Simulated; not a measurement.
TiRh:

```
Rh Ti
1.0
     2.98800    0.00000    0.00000
     0.00000    2.98800    0.00000
     0.00000    0.00000    3.35000
Rh Ti
1 1
Direct
  0.00000 0.00000 0.00000
  0.50000 0.50000 0.50000
```

```yaml
Program: an electronic-structure code
Task: relaxation of cell and atoms
Functional: HSE03
Potentials_or_basis: built-in PAW
Cutoff: "420 eV (not typed: the program's choice for these potentials)"
k_mesh: 5 × 5 × 4
Occupations: fermi-dirac, width 0.05 eV
Spin: no spin polarisation
```

At the start: volume 14.95 Å³/atom.

Question: How do energy, volume and symmetry change on relaxing?

Answer: It ends after 5 steps and the volume is 14.57 Å³/atom (-2.6 %); space group P4/mmm (No. 123, to 0.05 Å).

Step by step:
```tsv
step	energy change (eV)	largest force (eV/Å)	volume (Å³)
1	0.0000	0.0000	29.91
2	-0.0192	0.0000	29.20
3	-0.0196	0.0000	29.17
4	-0.0197	0.0000	29.14
5	-0.0193	0.0000	29.14
```

Final structure:
```
Rh Ti
1.0
     2.93815    0.00000    0.00000
     0.00000    2.93815    0.00000
     0.00000    0.00000    3.37600
Rh Ti
1 1
Direct
  0.00000 0.00000 0.00000
  0.50000 0.50000 0.50000
```

Caveat: the k mesh is coarse (spacing up to 0.47 Å⁻¹), so the values aren't converged, least of all with exact exchange; the plane-wave basis is chosen anew once the cell has moved, so the energies of steps on either side of that aren't comparable; the PAW data sets come from PBE, with cores solved anew for the run's functional, which leaves a small shift of forces and pressure.

Timing: the HSE03 cell relaxation behind this (2 atoms in its input) took 61 s of wall time on 2 threads of Arm Neoverse V1, with a peak memory of 0.79 GiB. Launch command: `dft run input.yaml --threads 2 --pin off --max-ram 5632MiB --backend cpu --events-out ev --progress --plain --runs-dir out`. The host was shared, and the program was a development build.
